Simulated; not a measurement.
**Ba2NCl: what symmetry allows forces and stress to be**

```xyz
4
Lattice="2.0202 1.1664 7.2484 -2.0202 1.1664 7.2484 0.0000 -2.3327 7.2484" Properties=species:S:1:pos:R:3 pbc="T T T"
Ba    0.0000    0.0000    4.6980
Ba    0.0000    0.0000   17.0473
N     0.0000    0.0000   10.8726
Cl    0.0000    0.0000    0.0000
```

Level of theory: DFT PBE, scalar-relativistic, plane waves, PAW.

Settings: cutoff 420 eV, Γ-centred mesh 9×9×9 on the computed 4-atom cell, Gaussian smearing of 0.02 eV; no spin polarisation.

This distorted cell has space group R-3m, with 12 operations.

Question: Without a calculation: in which directions can each atom feel a force?

Answer: A force must be left unchanged by every operation that keeps its atom in place, so it lies in the space that those operations leave fixed. Atoms that the group maps onto each other feel forces of one size.
```tsv
atom	site symmetry	operations at the site	equivalent to atom	allowed force (Cartesian)
Ba1	3m	6	1	along (0.00, 0.00, 1.00)
Ba2	3m	6	1	along (0.00, 0.00, 1.00)
N3	-3m	12	3	none
Cl4	-3m	12	4	none
```

That leaves 1 independent force component of 12. A relaxation in this cell that keeps the symmetry moves the atoms in these directions alone.

Question: And the stress tensor?

Answer: It must be invariant under the point group, which leaves 2 independent components: yz, xz, xy vanish; xx = yy.

Question: Do the computed values obey this?

Answer: Yes. Forces (eV/Å):
```
Ba1  0.000  0.000  3.214
Ba2  0.000  0.000 -3.214
N3   0.000  0.000  0.000
Cl4  0.000  0.000  0.000
```

Stress (GPa, compression positive, xx yy zz yz xz xy): 10.91 10.91 6.45 0.00 0.00 0.00. The program imposes the same operations on density, forces and stress, so this confirms the analysis and is no independent test of the calculation.

Cost: the PBE single point behind this (4 atoms in its input) needed 10 s of wall time on one thread (processor not recorded). Command: `dft run input.yaml --threads 1 --pin off --max-ram 1331MiB --backend cpu --events-out ev --progress --plain --runs-dir out`. The program was a development build.
